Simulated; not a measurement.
CsCa₂Ta₃O₁₀: do the settings matter for the field gradients?

Cell: a Materials Project structure (computed, not necessarily an observed phase).

Space group P4/mmm (No. 123); a = 3.9506, c = 15.5136 Å.

| site | Wyckoff | site symmetry | x | y | z |
| --- | --- | --- | --- | --- | --- |
| Cs | 1d | 4/mmm | 0.5000 | 0.5000 | 0.5000 |
| Ca | 2h | 4mm | 0.5000 | 0.5000 | 0.8519 |
| Ta4 | 1a | 4/mmm | 0.0000 | 0.0000 | 0.0000 |
| Ta5 | 2g | 4mm | 0.0000 | 0.0000 | 0.2754 |
| O7 | 2g | 4mm | 0.0000 | 0.0000 | 0.6086 |
| O9 | 4i | 2mm. | 0.5000 | 0.0000 | 0.7512 |
| O13 | 2f | mmm. | 0.0000 | 0.5000 | 0.0000 |
| O15 | 2g | 4mm | 0.0000 | 0.0000 | 0.1270 |

One atom of each set is listed.

Reference run. Method: Kohn–Sham DFT, PBE, plane waves and PAW, scalar-relativistic, 420 eV cutoff, Γ-centred 5×5×2 k-points, Fermi–Dirac smearing 0.02 eV.

Q: The input is changed as follows: `total_charge`: not typed → 1; `kpoints.mp_grid.grid`: [5, 5, 2] → [2, 2, 1]; `scf.convergence.dr2_threshold`: not typed → 1e-05. What happens to V_zz (10²¹ V/m²) and η?

A: 

```json
{"site": "Cs", "V_zz reference": "0.82", "η reference": "0.00", "V_zz changed": "7.03", "η changed": "0.00"}
{"site": "Ca", "V_zz reference": "1.04", "η reference": "0.00", "V_zz changed": "0.71", "η changed": "0.00"}
{"site": "Ta4", "V_zz reference": "-11.03", "η reference": "0.00", "V_zz changed": "-1.58", "η changed": "0.00"}
{"site": "Ta5", "V_zz reference": "-10.96", "η reference": "0.00", "V_zz changed": "-8.74", "η changed": "0.00"}
{"site": "O7", "V_zz reference": "-3.98", "η reference": "0.00", "V_zz changed": "-5.39", "η changed": "0.00"}
{"site": "O9", "V_zz reference": "-3.28", "η reference": "0.96", "V_zz changed": "-2.13", "η changed": "0.74"}
{"site": "O13", "V_zz reference": "-1.12", "η reference": "0.34", "V_zz changed": "3.07", "η changed": "0.69"}
{"site": "O15", "V_zz reference": "-0.093", "η reference": "0.00", "V_zz changed": "-2.54", "η changed": "0.00"}
```

The largest change of V_zz along a kept axis is on Ta4, from -11.03 to -1.58. Small gradients that grow severalfold: O15 (-0.093 to -2.54). In per cent, |V_zz| changes by -86 to -20 on Ta, +35 on O (all sites that start above 2, bar those whose gradient vanishes or changes sign or whose main axis turns by over 40°). Where |V_zz| stays above 0.1 and the axes keep their order, η moves most on O13, from 0.34 to 0.69. V_zz changes sign on O13 (same axis). On O9 the largest principal value lies along another axis in the second run, so the two V_zz can't be compared directly. The changed cell holds a charge of +1 on a uniform background, so it isn't the neutral crystal. It has an odd number of electrons and no spin polarisation, so the extra carrier is shared by both spins and spread out, where a real one carries spin and can localise. At these positions the changed run has forces up to 1.7 eV/Å, so its atoms aren't at their own equilibrium. The gap no longer holds the Fermi energy in the changed run, so its gradients also hang on the k-mesh and the smearing. SCF iterations: 8 and 13. New warnings: force scf threshold loose, stress scf threshold loose. In the changed run the k-mesh is coarser than the standard one and the SCF threshold is loose, so its values aren't converged ones.

On the reference run: The largest force is 0.3 eV/Å, so the atoms aren't at the calculated equilibrium and relaxing them would move these values. Without spin–orbit coupling the gradients at and beside Ta can be off by some per cent, at some sites by more. With these PAW files V_zz is typically within 2 to 3 % of all-electron values, but misses above 10 % occur on Ta.

Of two timed runs behind this (inputs of 16 atoms), the shorter took 13 s of wall time and the longer 28 s, on one thread of Arm Neoverse V1. Launch command: `dft run input.yaml --threads 1 --pin off --max-ram 2560MiB --backend cpu --events-out ev --progress --plain --runs-dir out`. The hosts were shared, so the times are rough. The program was a development build.
